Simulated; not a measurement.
## Two inputs for SiO2

Cell: an entry of the Crystallography Open Database (COD; perhaps a calculated or model structure), ions relaxed with PBE at fixed cell.

```xyz
24
Lattice="7.0900 0.0000 0.0000 0.0000 7.2200 0.0000 0.0000 0.0000 7.3000" Properties=species:S:1:pos:R:3 pbc="T T T"
Si    3.5460    3.6074    3.3614
Si   -0.0010    3.6126    7.0114
Si    3.5440    7.2174    0.2886
Si    7.0910    0.0026    3.9386
Si    5.0213    5.4175    5.4717
Si    5.6137    1.8025    1.8217
Si    2.0687    1.8075    5.4783
Si    1.4763    5.4125    1.8283
O     4.0896    4.8381    4.2726
O     6.5454    2.3819    0.6226
O     3.0004    1.2281    6.6774
O     0.5446    5.9919    3.0274
O     1.1749    0.5792    4.9021
O     2.3701    6.6408    1.2521
O     5.9151    4.1892    6.0479
O     4.7199    3.0308    2.3979
O     0.5362    4.8374    0.6335
O     3.0088    2.3826    4.2835
O     6.5538    1.2274    3.0165
O     4.0812    5.9926    6.6665
O     4.7241    0.5697    1.2481
O     5.9109    6.6503    4.8981
O     2.3659    4.1797    2.4019
O     1.1791    3.0403    6.0519
```

Atom numbers follow the list; atoms alike are taken as one site, whose name carries the number of the first.

Reference run. All values are calculated (DFT, PBE, plane waves and PAW (field gradients read without the response of the frozen cores, which leaves them typically 4 to 6 % off), scalar-relativistic, 420 eV cutoff, Γ-centred 3×3×3 k-points, Fermi–Dirac smearing 0.02 eV), not measured.

Q: The input is changed as follows: `scf.lower_state_search`: not typed → off; `basis.ecutrho_ratio`: not typed → 9; `scf.initial_density.chi_scale`: not typed → 0.0. What happens to V_zz (10²¹ V/m²) and η?

A: 

| site | atom | V_zz reference | η reference | V_zz changed | η changed |
| --- | --- | --- | --- | --- | --- |
| Si1 | 1 | 0.49 | 0.17 | 0.49 | 0.17 |
| Si5 | 5 | 0.35 | 0.88 | 0.35 | 0.88 |
| O9 | 9 | 10.37 | 0.09 | 10.38 | 0.09 |
| O13 | 13 | 10.37 | 0.12 | 10.37 | 0.12 |
| O21 | 21 | 10.36 | 0.12 | 10.36 | 0.12 |

No V_zz moves by more than 0.01.

Run times: of two timed runs behind this (inputs of 24 atoms), the shorter needed 33 s of wall time and the longer 3.2 min, on one thread of Intel Xeon Platinum 8488C (Sapphire Rapids). Launch command: `dft run input.yaml --threads 1 --pin off --max-ram 3072MiB --backend cpu --events-out ev --progress --plain --runs-dir out`. The hosts were shared, and the program was a development build.
